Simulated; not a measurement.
# InAs: equation of state with PBE

Crystal: InAs.

```xyz
2
Lattice="0.0000 3.0180 3.0180 3.0180 0.0000 3.0180 3.0180 3.0180 0.0000" Properties=species:S:1:pos:R:3 pbc="T T T"
In    0.0000    0.0000    0.0000
As    4.5270    4.5270    4.5270
```

```yaml
Program: an electronic-structure code
Task: equation of state
Functional: PBE
Potentials_or_basis: built-in PAW
Cutoff: 420 eV
Density_cutoff: 1680 eV
k_mesh: 8 × 8 × 8
Occupations: fermi-dirac, width 0.05 eV
Spin: no spin polarisation
```

```
Equilibrium volume : 29.59 Å³/atom (rough: see the caveat)
Bulk modulus       : 49 GPa (rough)
```

Energy against volume, from the lowest point:
| volume (Å³/atom) | energy (meV/atom) |
| --- | --- |
| 25.840 | 92.78 |
| 26.389 | 64.71 |
| 26.939 | 42.38 |
| 27.489 | 25.24 |
| 28.039 | 12.76 |
| 28.588 | 4.49 |
| 29.138 | 0.00 |

All runs of the series together: 14 s on 1 thread of Intel(R) Xeon(R) 6975P-C (Granite Rapids), with other jobs on the host.

Caveat: the minimum lies near or beyond the end of the volumes run.
